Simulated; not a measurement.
Crystal: BaO2.

```
Ba O
1.0
    -1.90080    1.90080    3.38930
     1.90080   -1.90080    3.38930
     1.90080    1.90080   -3.38930
Ba O
1 2
Cartesian
  0.0000 0.0000 0.0000
  0.0000 0.0000 4.1302
  0.0000 0.0000 2.6484
```

Base run:

```yaml
Program: an electronic-structure code
Functional: PBEsol
Potentials_or_basis: built-in PAW
Cutoff: "420 eV (not typed: the program's choice for these potentials)"
k_mesh: 10 × 10 × 10
Occupations: fermi-dirac, width 0.05 eV
Spin: no spin polarisation
```

Its results: band gap on the k mesh 2.10 eV, direct; pressure -1.8 GPa; largest force 0.265 eV/Å.

Problem. The run is repeated on the same cell with these changes: functional from PBEsol to LDA. What comes out?

Solution. Band gap on the k mesh 2.05 eV, direct; pressure -5.2 GPa; largest force 0.576 eV/Å.

LDA binds more tightly than PBEsol, so the same cell stands under less pressure.

Caveats: spin-orbit coupling is left out, which moves the levels of the heavy elements; the PAW data sets come from PBE, with cores solved anew for the run's functional, which leaves a small shift of forces and pressure.

Wall-clock times with 3 atoms in the input: PBEsol band structure, 5.2 s on 2 threads of AMD EPYC 7R43 (Zen 3); LDA band structure, 11 s on one thread of Intel Xeon at 2.3 GHz. This isn't a like-for-like benchmark. The hosts were shared with other jobs. The program was a development build.
